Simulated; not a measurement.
What moves the field gradients of Ti5Ge3?

Cell of run 1: an entry of the Crystallography Open Database (COD), its atoms then relaxed with PBE in this cell.

Space group P6_3/mcm (No. 193); a = 7.5370, c = 5.2230 Å, γ = 120.00°.

| site | Wyckoff | site symmetry | x | y | z |
| --- | --- | --- | --- | --- | --- |
| Ti1 | 4d | 3.2 | 0.3333 | 0.6667 | 0.0000 |
| Ti5 | 6g | m2m | 0.2498 | 0.0000 | 0.2500 |
| Ge | 6g | m2m | 0.6102 | 0.0000 | 0.2500 |

One atom of each set is listed.

All runs are DFT with the program (plane waves and PAW, scalar-relativistic unless spin–orbit coupling is named, Γ-centred meshes, Fermi–Dirac smearing where given) in this cell.

Run 1: PBE, atoms relaxed; 420 eV, 6×6×7 k-points, smearing 0.05 eV.
Run 2: r2SCAN, at the relaxed atoms; 500 eV, 6×6×7 k-points, smearing 0.05 eV.
Run 3: PBE with spin–orbit coupling, at the relaxed atoms; 420 eV, 6×6×7 k-points, smearing 0.05 eV.
Run 4: LDA, at the relaxed atoms; 420 eV, 6×6×7 k-points, smearing 0.05 eV.
Run 5: PBEsol, at the relaxed atoms; 420 eV, 6×6×7 k-points, smearing 0.05 eV.

```csv
run,Ti1 V_zz (η),Ti5 V_zz (η),Ge V_zz (η)
1,-1.73 (0.00),-3.88 (0.09),7.87 (0.65)
2,-1.58 (0.00),-3.90 (0.04),8.14 (0.66)
3,-1.73 (0.00),-3.88 (0.09),7.87 (0.65)
4,?,?,?
5,-1.67 (0.00),-3.79 (0.10),7.84 (0.65)
```

V_zz in 10²¹ V/m².

Task: Estimate the row of run 4.

Result: Ti1: -1.75 (0.00); Ti5: -3.86 (0.10); Ge: 7.92 (0.65). It lies nearest to run 1, from whose tensors on these sites it differs by 0.05 at most (largest principal value of the difference, on Ge). Taken one at a time, the functional (between the two that differ most) moves the tensors on these sites by up to 0.30 (largest principal value of the change, on Ge), spin–orbit coupling by 0.01.

In runs 1, 2, 3, 4, 5 there is no gap above 0.1 eV, so the gradients can move by 10 % or more with the k-mesh. The cell isn't the equilibrium one in run 4 (calculated pressure -7 GPa), and the entry's cell may itself be off.

Time and hardware: 5 timed runs behind this (inputs of 16 atoms) took 16 s to 2.5 min of wall time each (median 29 s), on 4 threads of Intel Xeon Platinum 8375C (Ice Lake). Launch command: `dft run input.yaml --threads 4 --pin off --max-ram 8192MiB --backend cpu --events-out ev --progress --plain --runs-dir out`. The hosts were shared with other jobs. The program was a development build.
